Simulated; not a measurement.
## Li: stiffness from a series of strains

```
CELL_PARAMETERS angstrom
-1.75000 1.75000 1.75000
1.75000 -1.75000 1.75000
1.75000 1.75000 -1.75000
ATOMIC_POSITIONS crystal
Li 0.00000 0.00000 0.00000
```

The cell is a measured one (Crystallography Open Database entry 9011628); the temperature and pressure of the measurement aren't taken into account, and nothing was relaxed.

Computed with an electronic-structure code, DFT, PBE, all-electron LAPW, scalar-relativistic.

Numerical set-up: a Γ-centred 15×15×15 k mesh, Fermi–Dirac smearing of 0.08 eV, basis error target 0.25 meV/atom, no spin polarisation.

The strain is applied along the Cartesian axes of the cell as listed (the other components stay zero). Fractional coordinates are held (clamped ions).

σ is the change of stress from the unstrained cell, whose pressure is -0.70 GPa (positive in compression); in σ tension is positive, so slopes are stress–strain coefficients at that pressure. In a metal the k mesh adds noise.

Only quantities that a quadratic follows smoothly over the whole series are listed; rougher ones are left out.

```csv
εzz,σzz (GPa),σxx (GPa)
-0.0300,-0.35,-0.37
-0.0100,-0.11,-0.12
0.0000,0.00,0.00
0.0100,0.10,0.12
0.0200,0.19,0.23
0.0300,0.29,0.34
```

Fit the series and read off the stiffness at zero strain.

Least-squares fits y = p0 + p1 x + p2 x² to the rows give σzz (GPa): p1 = 10.6, p2 = -32; σxx (GPa): p1 = 11.8, p2 = -18. So C11 = 11 GPa and C12 = 12 GPa, which gives B = (C11 + 2 C12)/3 = 12 GPa.

One run, at εzz = -0.0200, is withheld. Predict its row.

The fits give -0.23, -0.24; the run gave -0.22, -0.25.

Run times: 7 timed runs behind this needed 2.3 to 4.3 s of wall time each (median 4.2 s), on one thread of Arm Neoverse V1 or Intel Xeon Platinum 8488C (Sapphire Rapids). Launch command: `dft run input.yaml --threads 1 --pin off --max-ram 3072MiB --backend cpu --events-out ev --progress --plain --runs-dir out`. The hosts were shared with other jobs. The program was a development build.
